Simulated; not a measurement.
Input and command of a calculation (plane waves; scalar-relativistic PAW potentials unless the input names others):

```yaml
crystal:
  lattice:
    - [2.02132385, 0.0, 0.0]
    - [-1.01066193, 1.75051781, 0.0]
    - [0.0, 0.0, 2.18106094]
  atoms:
    - { symbol: "Y", position: [0.0, 0.0, 0.0] }
    - { symbol: Si, position: [0.3333333333, 0.6666666667, 0.5] }
    - { symbol: Si, position: [0.6666666667, 0.3333333333, 0.5] }
basis:
  ecutwfc: 420
kpoints:
  mp_grid: { grid: [9, 9, 9] }
hamiltonian:
  xc: lda
scf:
  occupations: { method: gaussian, width: 0.1 }
  max_iter: 75
output:
  forces: true
  eigenvalues: true
  stress: true
relax:
  adjacent_minimum: "off"
  f_tol: 0.01
  max_steps: 50
  cell: { fix: [a, b, gamma], stress_tol: 0.1 }
```

```bash
dft run input.yaml --threads 4 --pin off --max-ram 8192MiB --backend cpu --events-out ev --progress --plain --runs-dir out
```

Abridged log:
```
The last accepted step is kept in <dir> (removed where the run ends without a failure and the disk answers)
Pseudopotentials: kind: paw
Pseudopotential: Y, paw, valence charge 11, recommended cutoff 420 eV (normal)
Pseudopotential: Si, paw, valence charge 4, recommended cutoff 420 eV (normal)
Functional definition: SPW92
Crystal: 3 atoms, lattice volume = 7.717 Å³
Basis set: ecut = 420 eV, 145 PW (Γ)
Bands: 14, of which v1, the nominal top of the filled ones, is band 10 counted from 1 (9 counted from 0)
Symmetry: 24 space group operations
Space group: P6/mmm (ITA 191), of the structure as read, at distance tolerance 2.0e-5 Å
k-points: 60 of 729
Initial density: superposition of atomic densities (neutral atoms: chi_scale 0, normalization atom), corrected by the library's trained network
Initial wavefunctions: pseudopotential atomic-orbital guess
Functional: x = slater, c = lda
SCF iter   1: F=—  HF=-6194.385357 eV  |F-HF|=—  |Δ(HF+E_count)|=         —  Δρ=6.06e0  dr2=2.46e3  ethr=1.77e-3  ⟨swp⟩=33.8  Hψ=20744  notcnv=0  defer=7
SCF iter   2: F=—  HF=-4758.872543 eV  |F-HF|=—  |Δ(HF+E_count)|=    1.44e3  Δρ=2.06e0  dr2=1.32e2  ethr=1.77e-3  ⟨swp⟩=19.0  Hψ=11769  notcnv=0  defer=111
SCF iter   3: F=—  HF=-4726.252289 eV  |F-HF|=—  |Δ(HF+E_count)|=    3.26e1  Δρ=5.31e-1  dr2=1.33e1  ethr=1.77e-3  ⟨swp⟩=16.9  Hψ=9196  notcnv=0  defer=69
SCF iter   4: F=—  HF=-4726.687180 eV  |F-HF|=—  |Δ(HF+E_count)|=   4.35e-1  Δρ=1.99e-1  dr2=1.32e0  ethr=1.77e-3  ⟨swp⟩=10.6  Hψ=5325  notcnv=0  defer=52
SCF iter   5: F=—  HF=-4726.337691 eV  |F-HF|=—  |Δ(HF+E_count)|=   3.49e-1  Δρ=2.06e-2  dr2=9.61e-3  ethr=1.77e-3  ⟨swp⟩=7.9  Hψ=3415  notcnv=0  defer=37
SCF iter   6: F=—  HF=-4726.335641 eV  |F-HF|=—  |Δ(HF+E_count)|=   2.05e-3  Δρ=3.91e-3  dr2=2.91e-4  ethr=5.06e-5  ⟨swp⟩=4.9  Hψ=2758  notcnv=0  defer=24
SCF iter   7: F=—  HF=-4726.335803 eV  |F-HF|=—  |Δ(HF+E_count)|=   1.62e-4  Δρ=5.86e-4  dr2=5.89e-6  ethr=1.53e-6  ⟨swp⟩=5.3  Hψ=2542  notcnv=0  defer=22
SCF iter   8: F=—  HF=-4726.335908 eV  |F-HF|=—  |Δ(HF+E_count)|=   1.05e-4  Δρ=6.94e-5  dr2=1.76e-7  ethr=3.10e-8  ⟨swp⟩=6.2  Hψ=2804  notcnv=0  defer=21
   ...
SCF iter   1: F=—  HF=-4840.115555 eV  |F-HF|=—  |Δ(HF+E_count)|=         —  Δρ=4.13e-3  dr2=1.95e-2  ethr=9.94e-5  ⟨swp⟩=1.2  Hψ=7570  notcnv=0
SCF iter   2: F=—  HF=-4840.114232 eV  |F-HF|=—  |Δ(HF+E_count)|=   1.32e-3  Δρ=1.91e-3  dr2=2.91e-3  ethr=9.94e-5  ⟨swp⟩=1.3  Hψ=856  notcnv=0
SCF iter   3: F=—  HF=-4840.113975 eV  |F-HF|=—  |Δ(HF+E_count)|=   2.57e-4  Δρ=6.38e-4  dr2=4.99e-4  ethr=1.53e-5  ⟨swp⟩=1.2  Hψ=873  notcnv=0
SCF iter   4: F=—  HF=-4840.113922 eV  |F-HF|=—  |Δ(HF+E_count)|=   5.26e-5  Δρ=1.48e-4  dr2=1.01e-5  ethr=2.62e-6  ⟨swp⟩=1.9  Hψ=1056  notcnv=0
SCF iter   5: F=—  HF=-4840.113921 eV  |F-HF|=—  |Δ(HF+E_count)|=   1.41e-6  Δρ=4.96e-5  dr2=3.01e-7  ethr=5.33e-8  ⟨swp⟩=2.2  Hψ=1284  notcnv=0
SCF iter   6: F=—  HF=-4840.113923 eV  |F-HF|=—  |Δ(HF+E_count)|=   2.45e-6  Δρ=4.92e-6  dr2=3.21e-9  ethr=1.59e-9  ⟨swp⟩=2.3  Hψ=1354  notcnv=0
SCF iter   7: F=—  HF=-4840.113923 eV  |F-HF|=—  |Δ(HF+E_count)|=   1.41e-9  Δρ=1.22e-6  dr2=1.08e-9  ethr=1.69e-11  ⟨swp⟩=2.1  Hψ=1420  notcnv=0
SCF iter   8: F=-4840.113923 eV  HF=-4840.113923 eV  |F-HF|=3.46e-11  |Δ(HF+E_count)|=  8.37e-11  Δρ=1.96e-7  dr2=3.72e-11  ethr=1.00e-12  ⟨swp⟩=6.2  Hψ=4463  notcnv=0
SCF 50 converged in 8 iterations: F = -4840.113923 eV  dr2 = 3.72e-11
relax step  50: F+E_penalty+E_count = -4840.11392312 eV  Δ(F+E_penalty+E_count) = -1.209e-2 eV  max|allowed force component| = 8.388e-16 eV/Å  Δτ_max = 0.0000 Å  P = +1115.476 GPa  Ω = 24.435 Å³  energy of the carried Pulay correction = -1.370e-2 eV  fix = [a, b, gamma]  reactions: a +1670.877, b +1670.877 GPa (8 SCF iters, accepted)
Step failed. What follows is not a result of the run: it is the report of the last solve that finished, which converged after 8 SCF iterations.
Free energy (F): -4840.113923 eV
Harris-Foulkes:  -4840.113923 eV  (|F-HF|=3.46e-11)
Internal energy: -4840.107987 eV  (E = F + TS)
E sigma→0 (E₀):  -4840.110955 eV
Entropy (-TS):   -0.005936 eV (-1.979 meV/atom)
Fermi energy:    25.134676 eV
--- Forces (eV/Å), atoms counted from 1 ---
  atom   1  Y      0.00000000     0.00000000     0.00000000
  atom   2  Si     0.00000000     0.00000000     0.00000000
  atom   3  Si     0.00000000     0.00000000     0.00000000
--- Stress (GPa, compression-positive) ---
     1669.953928       0.000000       0.000000
        0.000000    1669.953928       0.000000
        0.000000       0.000000       3.581991
  P = ⅓ Tr σ = 1114.4966 GPa (11144.966 kbar)
End of that report.
this run last wrote the structure of step 50 to <dir>
Error: variable-cell relaxation did not converge after 50 `relax_step` rows, as none of its last 2 fresh-basis SCF(s) at a relaxed cell met both thresholds with a finite energy. The last misses `relax.cell.stress_tol`: largest allowed force component 1.63e-15 eV/Å (`relax.f_tol` 1.00e-2 eV/Å), stress off the target on the free part of the cell 3.10e1 GPa (`relax.cell.stress_tol` 1.00e-1 GPa), F+E_penalty+E_count -4839.85123617 eV. The closest is row 43, whose structure comes with this error. Larger ratio of force or stress to its threshold at each such SCF whose figures are numbers: 3931.302,  ...
  cell:  # Å, volume = 21.7728 Å³
    - [2.02132385, 2.88675130e-9, 0.0]
    - [-1.01066192, 1.75051780, 0.0]
    - [0.0, 0.0, 6.15336488]
  atoms:
    - { symbol: Y, position: [0.0, 0.0, 0.0] }
    - { symbol: Si, position: [0.33333333, 0.66666666, 0.5] }
    - { symbol: Si, position: [0.66666666, 0.33333333, 0.5] }
```

Q: The run was meant for a cell not far from equilibrium. Find the fault.

A: The fault is a lattice far too small (lattice vectors times 0.529). Setting it back cures it. The run stopped without converging. A reference run of the cell with lattice vectors 3.8198 0.0000 0.0000; -1.9099 3.3080 0.0000; 0.0000 0.0000 4.1216 Å and the atoms in their places converged, and the end of its own relaxation has pressure 9.58 GPa, largest force 0.000 eV/Å, no gap on the mesh (its cell was held, or driven to that pressure on purpose).

The run took 24 s on 4 threads of Arm Neoverse V1, on a shared host, peak memory 0.32 GiB.